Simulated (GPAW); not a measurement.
# CdTe (F-43m) in GPAW: notebook, part 2 of 2

GPAW 26.7.0.

### Step 5. Band structure, GLLB-SC

The input, run.py:

```python
from ase.dft.bandgap import bandgap
from ase.io import write
from ase.spacegroup import crystal
from gpaw import GPAW, PW

# Te 4c
# Cd 4a
atoms = crystal(['Te', 'Cd'],
                basis=[[0.25, 0.25, 0.25],
                       [0.0, 0.0, 0.0]],
                spacegroup=216, setting=1,  # F-43m
                cellpar=[6.41, 6.41, 6.41, 90.0, 90.0, 90.0],
                primitive_cell=True)

calc = GPAW(mode=PW(600),
            xc='GLLBSC',
            kpts={'size': (6, 6, 6), 'gamma': True},
            occupations={'name': 'fermi-dirac', 'width': 0.05},
            nbands=18,
            convergence={'density': 1e-05, 'energy': 1e-05},
            maxiter=150,
            txt='gpaw.txt')
atoms.calc = calc
energy = atoms.get_potential_energy()
calc.write('gs.gpw')
write('result.traj', atoms)
print('Fermi level:', round(calc.get_fermi_level(), 4), 'eV')
print(f'Gap: {bandgap(calc)[0]:.4f} eV, direct: {bandgap(calc, direct=True)[0]:.4f} eV')

path = atoms.cell.bandpath('GXWKGLUWLK,UX', npoints=80, eps=1e-4)
bs_calc = calc.fixed_density(kpts=path, symmetry='off', nbands=31,
                             convergence={'bands': 'CBM+6.0', 'eigenstates': 1e-6}, txt='bands.txt')
bs = bs_calc.band_structure()
bs.write('bs.json')
print(f'Gap on the path: {bandgap(bs_calc)[0]:.4f} eV')

homo, lumo = bs_calc.get_homo_lumo()
response = calc.hamiltonian.xc.response
dxc_pot = response.calculate_discontinuity_potential(homo, lumo)
ks_gap, dxc = bs_calc.hamiltonian.xc.response.calculate_discontinuity(dxc_pot)
print(f'Kohn-Sham gap {ks_gap:.4f} eV, discontinuity {dxc:.4f} eV, gap {ks_gap + dxc:.4f} eV')
```

Potentials or basis: the program's PAW data sets (release 1.2.1) made for this functional, pw.

Run with:

```sh
OMP_NUM_THREADS=1 python run.py
```

gpaw.txt:

```text
___ ___ ___ _ _ _
 |   |   |_  | | | |
 | | | | | . | | | |
 |__ |  _|___|_____|  26.7.0
 |___|_|

Input parameters:
  convergence: {density: 1e-05,
                energy: 1e-05}
  kpts: {gamma: True,
         size: (6, 6, 6)}
  maxiter: 150
  mode: {ecut: 600.0,
         name: pw}
  nbands: 18
  occupations: {name: fermi-dirac,
                width: 0.05}
  xc: GLLBSC

System changes: positions, numbers, cell, pbc, initial_charges, initial_magmoms

Initialize ...

species:
  Te:
    name:    Tellurium
    Z:       52.0
    valence: 6
    core:    46
    charge:  0.0  # [|e|]
    compensation charges:
      type: gauss
      rc: 0.36  # [Å]
      lmax: 2
    cutoffs:
      filter: 2.09  # [Å]
      core: 3.17  # [Å]
    projectors
    | kind |    occ | energy [eV] | rcut [Å] |
    |------|--------|-------------|----------|
    |   5s |  2.000 |     -17.259 |    1.180 |
    |   5p |  4.000 |      -8.515 |    1.196 |
    |    s |        |       9.952 |    1.180 |
    |    p |        |      18.697 |    1.196 |
    |    d |        |       0.000 |    1.238 |

    Using partial waves for Te as LCAO basis

  Cd:
    name:    Cadmium
    Z:       48.0
    valence: 12
    core:    36
    charge:  0.0  # [|e|]
    compensation charges:
      type: gauss
      rc: 0.38  # [Å]
      lmax: 2
    cutoffs:
      filter: 2.12  # [Å]
      core: 2.62  # [Å]
    projectors
    | kind |    occ | energy [eV] | rcut [Å] |
    |------|--------|-------------|----------|
    |   5s |  2.000 |      -8.047 |    1.191 |
    |   5p |  0.000 |      -3.235 |    1.228 |
    |   4d | 10.000 |     -14.478 |    1.164 |
    |    s |        |      19.165 |    1.191 |
    |    p |        |      23.976 |    1.228 |
[... 95 lines left out ...]
Number of bands in calculation: 18
Number of valence electrons: 18
Bands to converge: occupied

... initialized

Initializing position-dependent things.

Density initialized from atomic densities
Creating initial wave functions:
  13 bands from LCAO basis set
  5 bands from random numbers

            Te

       Cd

Atomic positions and initial magnetic moments

Positions:
   0 Te     1.602500    1.602500    1.602500    ( 0.0000,  0.0000,  0.0000)
   1 Cd     0.000000    0.000000    0.000000    ( 0.0000,  0.0000,  0.0000)

Unit cell:
           periodic     x           y           z      points  spacing
  1. axis:    yes    0.000000    3.205000    3.205000    27     0.1371
  2. axis:    yes    3.205000    0.000000    3.205000    27     0.1371
  3. axis:    yes    3.205000    3.205000    0.000000    27     0.1371

  Lengths:   4.532554   4.532554   4.532554
  Angles:   60.000000  60.000000  60.000000

Effective grid spacing dv^(1/3) = 0.1496

iter:   1    -5.555047
iter:   2    -5.695779   -0.94  -1.31
iter:   3    -5.586965   -1.49  -1.16
iter:   4    -5.917041   -1.79  -1.45
iter:   5    -5.753191   -1.74  -1.37
iter:   6    -5.914300   -2.73  -1.84
iter:   7    -5.783110   -2.05  -1.80
iter:   8    -5.769081   -2.72  -1.72
iter:   9    -5.774518   -3.45  -1.85
iter:  10    -5.783975   -3.94  -2.27
iter:  11    -5.782886   -5.06  -2.82
iter:  12    -5.786112   -4.67  -2.84
iter:  13    -5.784571   -5.86  -3.65
iter:  14    -5.782632   -6.58  -3.75
iter:  15    -5.780812   -6.93  -3.85
iter:  16    -5.781187   -7.53c -4.30
iter:  17    -5.780966   -8.09c -4.79
iter:  18    -5.780987   -8.63c -5.08c
iter:  19    -5.780956c  -9.14c -5.24c

Converged after 19 iterations.

Dipole moment: (-4.557700, -4.557700, -4.557700) |e|*Ang

Energy contributions relative to reference atoms: (reference = -336813.756681)

Kinetic:        +54.703261
Potential:      -48.830932
External:        +0.000000
XC:             -10.903886
Entropy (-ST):   -0.000000
Local:           -0.749399
SIC:             +0.000000
--------------------------
Free energy:     -5.780956
Extrapolated:    -5.780956

GLLBSC response reference energy: 3.15884 eV (from HOMO)

Showing only first 2 kpts
 Kpt  Band  Eigenvalues  Occupancy
  0     7      3.15880    1.99999
  0     8      3.15880    1.99999
  0     9      4.31289    0.00003
  0    10      7.89859    0.00000

  1     7      2.53930    2.00000
  1     8      2.53930    2.00000
  1     9      5.93006    0.00000
  1    10      7.03026    0.00000

Fermi level: 3.76461

Gap: 1.154 eV
Transition (v -> c):
  (s=0, k=0, n=8, [0.00, 0.00, 0.00]) -> (s=0, k=0, n=9, [0.00, 0.00, 0.00])
No difference between direct/indirect transitions
Writing to gs.gpw (mode='')
```

stdout:

```text
Fermi level: 3.7646 eV
Gap: 1.1541 eV, direct: 1.1541 eV
Gap on the path: 1.1541 eV
Kohn-Sham gap 1.1541 eV, discontinuity 0.4555 eV, gap 1.6096 eV
```

bands.txt:

```text
___ ___ ___ _ _ _
 |   |   |_  | | | |
 | | | | | . | | | |
 |__ |  _|___|_____|  26.7.0
 |___|_|

Input parameters:
  convergence: {bands: CBM+6.0,
                eigenstates: 1e-06}
  gpts: [27 27 27]
  kpts: {cell: Cell([[0.0, 3.2050000000000005, 3.2050000000000005], [3.2050000000000005, 0.0, 3.2050000000000005], [3.2050000000000005, 3.2050000000000005, 0.0]]),
[... 213 lines left out ...]
  0     9      4.31289    0.00003
  0    10      7.89859    0.00000

  1     7      3.10110    2.00000
  1     8      3.10110    2.00000
  1     9      4.58481    0.00000
  1    10      7.79176    0.00000

Fermi level: 3.76461

Gap: 1.154 eV
Transition (v -> c):
  (s=0, k=0, n=8, [0.00, 0.00, 0.00]) -> (s=0, k=33, n=9, [0.00, 0.00, 0.00])
Direct/indirect transitions are different
Direct gap: 1.154 eV
Transition at: (s=0, k=33, n=8, [0.00, 0.00, 0.00])
```

What came out:

| Item | Value |
| --- | --- |
| Band gap on the k mesh with the derivative discontinuity | 1.61 eV |
| Band gap of the Kohn-Sham levels | 1.15 eV |
| Derivative discontinuity | 0.46 eV |

Levels at the corners of the path, in eV from the valence-band top:
```
point  band 5  band 6  band 7  band 8  band 9  band 10  band 11  band 12  band 13  band 14
    Γ   -8.81   -8.81    0.00    0.00    0.00     1.15     4.74     4.74     4.74     7.68
    X   -8.78   -8.11   -4.38   -1.90   -1.90     2.75     2.79     9.21     9.50     9.50
    W   -8.81   -8.03   -4.24   -2.39   -2.23     4.44     4.87     5.85     6.42    10.09
    K   -8.80   -8.07   -4.26   -2.61   -1.58     3.04     4.71     7.57     7.70     8.20
    Γ   -8.81   -8.81    0.00    0.00    0.00     1.15     4.74     4.74     4.74     7.68
    L   -8.80   -8.32   -4.49   -0.79   -0.79     2.03     5.33     5.33     7.39     8.96
    U   -8.80   -8.07   -4.26   -2.61   -1.58     3.04     4.71     7.57     7.70     8.20
    W   -8.81   -8.03   -4.24   -2.39   -2.23     4.44     4.87     5.85     6.42    10.09
    L   -8.80   -8.32   -4.49   -0.79   -0.79     2.03     5.33     5.33     7.39     8.96
    K   -8.80   -8.07   -4.26   -2.61   -1.58     3.04     4.71     7.57     7.70     8.20
    U   -8.80   -8.07   -4.26   -2.61   -1.58     3.04     4.71     7.57     7.70     8.20
    X   -8.78   -8.11   -4.38   -1.90   -1.90     2.75     2.79     9.21     9.50     9.50
```

Caveat: the GLLB-SC gap is the Kohn-Sham gap of the path plus the derivative discontinuity; a model potential gives levels but no total energy; spin-orbit coupling is left out, which moves the levels of the heavy elements.

### Step 6. Equation of state, PBEsol

The input, run.py:

```python
from ase.eos import EquationOfState
from ase.io import Trajectory
from ase.spacegroup import crystal
from ase.units import GPa
from gpaw import GPAW, PW, setup_paths

setup_paths.insert(0, '.')

# Te 4c
# Cd 4a
atoms = crystal(['Te', 'Cd'],
                basis=[[0.25, 0.25, 0.25],
                       [0.0, 0.0, 0.0]],
                spacegroup=216, setting=1,  # F-43m
                cellpar=[6.41, 6.41, 6.41, 90.0, 90.0, 90.0],
                primitive_cell=True)

traj = Trajectory('eos.traj', 'w')
volumes, energies = [], []
for x in [0.94, 0.96, 0.98, 1.0, 1.02, 1.04, 1.06]:
    a = atoms.copy()
    a.set_cell(atoms.cell * x**(1 / 3), scale_atoms=True)
    calc = GPAW(mode=PW(600),
                xc='PBEsol',
                kpts={'size': (6, 6, 6), 'gamma': True},
                occupations={'name': 'fermi-dirac', 'width': 0.05},
                nbands=18,
                convergence={'density': 1e-05, 'energy': 1e-05},
                maxiter=150,
                txt=f'eos-{x:.2f}.txt')
    a.calc = calc
    energies.append(a.get_potential_energy(force_consistent=True))
    volumes.append(a.get_volume())
    p = -a.get_stress()[:3].mean() / GPa
    calc.write(f'eos-{x:.2f}.gpw')
    traj.write(a)
    print(f'{x:.2f} {volumes[-1]:10.4f} A^3 {energies[-1]:14.6f} eV {p:9.3f} GPa', flush=True)

v0, e0, B = EquationOfState(volumes, energies, eos='birchmurnaghan').fit()
print(f'V0 = {v0:.4f} A^3, E0 = {e0:.6f} eV, B0 = {B / GPa:.2f} GPa')
```

Potentials or basis: PAW data sets generated in the run's folder for this functional, pw.

Run with:

```sh
gpaw-setup -f PBEsol Cd Te
OMP_NUM_THREADS=1 python run.py
```

The log of the run:

```text
__  _  _
 | _ |_)|_||  |
 |__||  | ||/\| - 26.7.0

Input parameters:
  mode=PW(ecut=600.0),
  convergence={'density': 1e-05, 'energy': 1e-05},
  kpts=MonkhorstPack(size=(6, 6, 6), gamma=True),
  maxiter=150,
  nbands=18,
  occupations=Occupations(name='fermi-dirac', width=0.05),
  xc=XC(name='PBEsol')

Diagonalizing LCAO Hamiltonian
Converting LCAO to pw mode

            Te

       Cd

Atoms  # Å, Bohr magnetons
|   | symbol |        x |        y |        z |    initial magnetic moments |
|---|--------|----------|----------|----------|-----------------------------|
| 0 |     Te | 1.580842 | 1.580842 | 1.580842 | ( 0.0000,  0.0000,  0.0000) |
| 1 |     Cd | 0.000000 | 0.000000 | 0.000000 | ( 0.0000,  0.0000,  0.0000) |

Unit cell  # Å
| periodic |        x |        y |        z |  lengths |    angles |
|----------|----------|----------|----------|----------|-----------|
[... 169 lines left out ...]
|iter:   3| |   -5.718030 | -1.78 | -1.32 |
|iter:   4| |   -5.714269 | -3.36 | -1.77 |
|iter:   5| |   -5.713465 | -3.81 | -2.22 |
|iter:   6| |   -5.713478 | -5.42 | -2.99 |
|iter:   7| |   -5.713480c| -6.71 | -3.63 |
|iter:   8| |   -5.713480c| -7.83c| -4.36 |
|iter:   9| |   -5.713480c| -8.56c| -5.38c|

Converged in 9 steps
Energy contributions relative to reference atoms: (reference = -336814.218928)

Energy contributions:
  Kinetic:          22.200427
  Coulomb:         -19.850924
  Zero:              0.234838
  External:          0.000000
  Xc:               -8.297819
  Entropy:          -0.000002
  Spinorbit:         0.000000
  ----------------------------
  Free energy:      -5.713481
  Extrapolated:     -5.713480

dipole moment: (-25.674198, -25.674198, -25.674198)  # |e|*Ang

Fermi level: 4.875
Eigenvalues  # (at kpt = [0.000, 0.000, 0.000])
| band index |      eig [eV] | occ [0-2] |
|------------|---------------|-----------|
|          0 |        -7.250 |     2.000 |
|          1 |        -4.096 |     2.000 |
|          2 |        -4.096 |     2.000 |
|          3 |        -4.096 |     2.000 |
|          4 |        -3.771 |     2.000 |
|          5 |        -3.771 |     2.000 |
[... 10 lines left out ...]
|         16 |        14.388 |     0.000 |
|         17 |        14.388 |     0.000 |

Gap: 0.876 eV
Transition (v -> c):
  (s=0, k=0, n=8, [0.00, 0.00, 0.00]) -> (s=0, k=0, n=9, [0.00, 0.00, 0.00])
No difference between direct/indirect transitions

Stress tensor  # eV/Ang^3
|         x |         y |         z |
|-----------|-----------|-----------|
| -0.021432 | -0.000000 |  0.000000 |
| -0.000000 | -0.021432 |  0.000000 |
|  0.000000 |  0.000000 | -0.021432 |

# Writing to eos-0.96.gpw (mode='')
```

stdout:

```text
0.94    61.8931 A^3      -5.679986 eV     4.710 GPa
0.96    63.2099 A^3      -5.713481 eV     3.434 GPa
0.98    64.5268 A^3      -5.737046 eV     2.294 GPa
1.00    65.8437 A^3      -5.751755 eV     1.276 GPa
1.02    67.1606 A^3      -5.758547 eV     0.367 GPa
1.04    68.4774 A^3      -5.758269 eV    -0.446 GPa
1.06    69.7943 A^3      -5.751685 eV    -1.171 GPa
V0 = 67.7589 A^3, E0 = -5.759250 eV, B0 = 41.99 GPa
```

eos-0.94.txt:

```text
SCF iterations
|iter     | |      energy | eigst |  dens |
|---------|-|-------------|-------|-------|
|iter:   1| |   -5.901409 | -0.30 |       |
|iter:   2| |   -5.858113 | -2.36 | -1.27 |
|iter:   3| |   -5.684605 | -1.78 | -1.32 |
|iter:   4| |   -5.680770 | -3.35 | -1.77 |
|iter:   5| |   -5.679971 | -3.81 | -2.21 |
[... 42 lines left out ...]
|         16 |        14.629 |     0.000 |
|         17 |        14.629 |     0.000 |

Gap: 0.939 eV
Transition (v -> c):
  (s=0, k=0, n=8, [0.00, 0.00, 0.00]) -> (s=0, k=0, n=9, [0.00, 0.00, 0.00])
No difference between direct/indirect transitions

Stress tensor  # eV/Ang^3
|         x |         y |         z |
|-----------|-----------|-----------|
| -0.029400 | -0.000000 |  0.000000 |
| -0.000000 | -0.029400 |  0.000000 |
|  0.000000 |  0.000000 | -0.029400 |

# Writing to eos-0.94.gpw (mode='')
```

What came out:

```yaml
Equilibrium_volume: 33.88 Å³/atom
Bulk_modulus: 42 GPa
Pressure_derivative_of_the_bulk_modulus: 4.8
```

Energy against volume, from the lowest point:
```tsv
volume (Å³/atom)	energy (meV/atom)
30.947	39.28
31.605	22.53
32.263	10.75
32.922	3.40
33.580	0.00
34.239	0.14
34.897	3.43
```

The run has no spin-orbit coupling, so splittings on Te are missing.

### Step 7. Summary

```csv
task,level,potentials or basis,spin,band path,band points,spin axis theta (degrees),spin axis phi (degrees),gap on the mesh (eV)
equation of state,optPBE-vdW,"GPAW PAW data sets (gpaw-data 1.2.1), pw",off,-,-,-,-,-
band structure,mBEEF,"GPAW PAW data sets (gpaw-data 1.2.1), pw","SOC, no magnetisation","GXWKGLUWLK,UX",80,90,0,1.00
equation of state,SCAN,"GPAW PAW data sets (gpaw-data 1.2.1), pw",off,-,-,-,-,-
band structure,GLLB-SC,"the program's PAW data sets (release 1.2.1) made for this functional, pw",off,"GXWKGLUWLK,UX",80,-,-,1.61
equation of state,PBEsol,"PAW data sets generated in the run's folder for this functional, pw",off,-,-,-,-,-
```

Alike in all rows: cell as given; k mesh 6 × 6 × 6; cutoff (eV) 600; smearing fermi-dirac 0.05 eV.

Caveats: the PAW data sets were made with another functional, which shifts forces and pressure a little (some runs); the minimum lies near or beyond the end of the volumes run (some runs); spin-orbit coupling was added after a scalar SCF, so levels and gaps hold it while energy, forces, pressure and moments don't (some runs); this program's spin-orbit splittings come out too wide for heavy elements (some runs); the GLLB-SC gap is the Kohn-Sham gap of the path plus the derivative discontinuity (some runs); a model potential gives levels but no total energy (some runs).

Absolute energies hang on the potentials; compare differences alone.

### Step 8. Comparison with measurements

Step 3. Against the measured gap of CdTe, 1.607 eV (0 K; a printed reference work, data compilation), the calculated 1.00 eV is off by -0.61 eV. The value is that of mBEEF, without temperature or zero-point motion.

Step 5. Against the measured gap of CdTe, 1.607 eV (0 K; a printed reference work, data compilation), the calculated 1.61 eV is off by 0.00 eV. Spin-orbit coupling on Cd, Te is left out. The value is that of GLLB-SC, without temperature or zero-point motion.

Step 6. Measured bulk modulus of CdTe: 42 GPa (powder; quoted in “Multiscale insight into the Cd1-xZnxTe vibrational-mechanical properties -- High-pressure experiments and ab initio calculations”, 2023, arxiv:2306.14539). This calculation gives 42 GPa (0.0 %). The fit is for a static lattice scaled at fixed shape and fixed fractional positions.
